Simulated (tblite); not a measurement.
Settings test, tblite on SnSe

Simulated with tblite 0.8.0. This is a test of settings. The cell began as a measured structure and was relaxed with r2SCAN+rVV10 in plane waves (unnamed code). All runs are without spin polarisation.

Space group Fm-3m (No. 225), cubic; conventional cell a = 5.970 Å, 26.59 Å³ an atom. Sn is surrounded by 6 Se at 2.98 Å; Se is surrounded by 6 Sn at 2.98 Å.

The base run uses GFN1-xTB on a cluster of 64 atoms.

```python
import json
from ase import Atoms
from ase.build import make_supercell
from ase.units import Bohr, GPa, Hartree
from tblite.interface import Calculator

atoms = Atoms(['Sn', 'Se'],
              cell=[[0.0, 2.9848895, 2.9848895], [2.9848895, 0.0, 2.9848895], [2.9848895, 2.9848895, 0.0]],
              scaled_positions=[[0.0, 0.0, 0.0], [0.5, 0.5, 0.5]],
              pbc=True)
cluster = make_supercell(atoms, [[-2, 2, 2], [2, -2, 2], [2, 2, -2]])
calc = Calculator('GFN1-xTB', cluster.numbers, cluster.positions / Bohr, lattice=cluster.cell[:] / Bohr, periodic=cluster.pbc)
calc.set('temperature', 0.02 / Hartree)
calc.set('max-iter', 150)
res = calc.singlepoint()
levels = res.get('orbital-energies') * Hartree
nv = round(res.get('orbital-occupations').sum() / 2)
cells = len(cluster) // len(atoms)
out = {'energy_per_cell': res.get('energy') * Hartree / cells, 'homo': levels[nv - 1], 'lumo': levels[nv],
       'stress': (-res.get('virial') * Hartree / cluster.get_volume() / GPa).tolist(), 'charges': res.get('charges')[:len(atoms)].tolist(), 'electrons': 2 * nv / cells}
json.dump(out, open('results.json', 'w'))
for key, value in out.items():
    print(key, value)
```

Command: `python run.py`. It took 2.6 s on 1 thread of Arm Neoverse V2, on a shared host, peak memory 0.14 GiB.

It converged with a level spacing of 0.06 eV, too small to call a gap and a pressure of -11.40 GPa (positive in compression). xTB was fitted to molecules, so gaps, charges and pressures of solids can be far off.

Each further run moved one setting: method (Hamiltonian); mixer-damping (damping of the charge mixer); temperature (electronic temperature in eV); max-iter (limit on cycles); cluster (size of the cluster in conventional cells). Changes are from the base run, which isn't itself converged in every setting; energies of another Hamiltonian, functional, basis or charge aren't compared, and those at a high electronic temperature are mostly its entropy term.

```json
{"setting": "method = IPEA1-xTB", "how it ended": "converged", "gap change (eV)": "0.62", "energy change (meV/atom)": "–", "pressure change (GPa)": "3.97", "time (s)": "3.7"}
{"setting": "mixer-damping = 0.7", "how it ended": "converged", "gap change (eV)": "0.00", "energy change (meV/atom)": "0.0", "pressure change (GPa)": "0.00", "time (s)": "3.1"}
{"setting": "temperature = 0.001", "how it ended": "converged", "gap change (eV)": "-0.05", "energy change (meV/atom)": "1.8", "pressure change (GPa)": "-0.40", "time (s)": "8"}
{"setting": "max-iter = 5 (poor on purpose)", "how it ended": "not converged", "gap change (eV)": "–", "energy change (meV/atom)": "–", "pressure change (GPa)": "–", "time (s)": "2"}
{"setting": "cluster = 1x1x1 (poor on purpose)", "how it ended": "converged", "gap change (eV)": "7.14", "energy change (meV/atom)": "-2711.0", "pressure change (GPa)": "-20.78", "time (s)": "0.71"}
```

mixer-damping = 0.7 changes nothing that matters here. With max-iter = 5 the cycle ended unconverged.

The end of the log, shortened, for max-iter = 5:

```
------------------------------------------------------------
  cycle        total energy    energy error   density error
------------------------------------------------------------
      1     -190.0797460978  -1.8954919E+02   4.1495411E-01
      2     -189.7264048185   3.5334128E-01   2.2752941E-01
      3     -190.4211195639  -6.9471475E-01   2.2712853E-01
      4     -190.6336286893  -2.1250913E-01   1.0075293E-01
      5     -190.7056603723  -7.2031683E-02   4.5962300E-02
------------------------------------------------------------
 total:                                   1.498 sec
tblite.exceptions.TBLiteRuntimeError: SCF not converged in 5 cycles
```

No spin-orbit coupling is included; it can move band edges with weight on the heavy atoms by tenths of an eV.
